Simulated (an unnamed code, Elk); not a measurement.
In: Fourier components of the all-electron density

```
In
1.0
     1.66964    0.96397    8.20746
    -1.66964    0.96397    8.20746
     0.00000   -1.92793    8.20746
In
3
Direct
  0.00000 0.00000 0.00000
  0.77801 0.77801 0.77801
  0.22199 0.22199 0.22199
```

Atoms are numbered in the order listed.

Structure from Materials Project entry mp-1184502 (possibly hypothetical), not relaxed further.

Spin–orbit coupling is left out, though it moves levels of the heavy atoms by tenths of an eV or more.

These are results of DFT, PBE, all-electron APW+lo, Dirac cores, scalar-relativistic bands (Elk 11.2.3 with local patches), not measurements.

Settings: a Γ-centred 11×11×11 k mesh, Fermi–Dirac smearing of 0.0272 eV, R·Kmax = 8 on the mean sphere radius, lmax = 10, no spin polarisation; the unnamed code's LAPW agrees with Elk's plain run of this crystal in finding no gap (where the two part, Elk's levels and gaps are left out).

|F| is in electrons for the cell listed above (3 atoms), for atoms at rest (no thermal factor, no anomalous dispersion); h k l refer to that cell's reciprocal vectors, one member of each set of equal d and |F|.

```
h k l  count   d (Å)  sin θ/λ (1/Å)  F modulus (e)
1 1 1      2  8.2075          0.061              ?
2 2 2      2  4.1037          0.122              ?
1 0 0      6  2.8722          0.174          55.52
1 0 1      6  2.8153          0.178          35.89
3 3 3      2  2.7358          0.183         121.76
2 1 1      6  2.6174          0.191         101.20
1 2 2      6  2.4937          0.201         100.44
3 2 2      6  2.2339          0.224          33.82
2 3 3      6  2.1075          0.237          49.53
4 4 4      2  2.0519          0.244              ?
3 4 3      6  1.8748          0.267          49.26
3 4 4      6  1.7701          0.282          30.34
```

Q: Fill in the row 4 4 4.

A: |F| = 1.13 e.

Q: Fill in the row 1 1 1.

A: |F| = 0.37 e.

Q: Fill in the row 2 2 2.

A: |F| = 0.68 e.

Q: What is F(000)?

A: The number of electrons in the cell, 147.

Wall time with 3 atoms in the input: unnamed code, 2.3 min on one thread of AMD EPYC 7B13 (Zen 3). Time covers all that its run computed. The hosts were shared, and the unnamed code was a development build.
